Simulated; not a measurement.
**VClO under changes of volume**

One of the cells (16.445 Å³/atom); the others are scaled copies at fixed shape and fractional positions:

```xyz
6
Lattice="3.3000 0.0000 0.0000 0.0000 3.7800 0.0000 0.0000 0.0000 7.9100" Properties=species:S:1:pos:R:3 pbc="T T T"
V     1.6500    0.0000    7.0019
V     0.0000    1.8900    0.9081
Cl    0.0000    0.0000    5.3163
Cl    1.6500    1.8900    2.5937
O     0.0000    0.0000    0.3623
O     1.6500    1.8900    7.5477
```

| Property | Result |
| --- | --- |
| Program | unnamed code |
| Functional | PBEsol |
| Potentials or basis | all-electron LAPW, scalar-relativistic |
| Cutoff | 410 eV (chosen from the basis error) |
| Basis error allowed | 0.001 eV/atom |
| k mesh | 8 × 7 × 4 |
| Occupations | fermi-dirac, width 0.05 eV |
| Spin | collinear spin, ferromagnetic start |
| Starting moments | [2.0, 2.0, 0.0, 0.0, 0.0, 0.0] μB |

```tsv
volume (Å³/atom)	energy over the lowest point (meV/atom)	pressure (GPa)	largest force (eV/Å)
15.458	8.10	4.8	0.333
15.787	1.32	2.0	0.240
16.116	0.00	-0.5	0.202
16.445	?	?	?
16.774	11.48	-4.8	0.452
17.103	23.32	-6.6	0.612
17.432	38.68	-8.2	0.759
```

Problem. What does the run at 16.445 Å³/atom give?

Solution. Energy over the lowest point 3.56 meV/atom; pressure -2.8 GPa; largest force 0.287 eV/Å.

Worked out: A Birch-Murnaghan fit of order 3 (a polynomial in V^(-2/3)) to the other rows has its minimum at 16.04 Å³/atom with B0 = V·E''(V) = 119 GPa and B' = 4.4 at fixed shape and positions, which overstates the stiffness. It gives 3.55 meV/atom at 16.445 Å³/atom, against the run's 3.56, and -dE/dV = -2.8 GPa, against -2.8.

Energies are extrapolated to zero smearing.

The runs don't all hold the same shells in valence.

Timing: 7 timed runs behind this (PBEsol single point; inputs of 6 atoms) took 93 s to 1.7 min of wall time each (median 97 s), on 4 threads of Arm Neoverse V1. Launch command: `dft run input.yaml --threads 4 --pin off --max-ram 14336MiB --backend cpu --events-out ev --progress --plain --runs-dir out`. The hosts were shared, and the program was a development build.
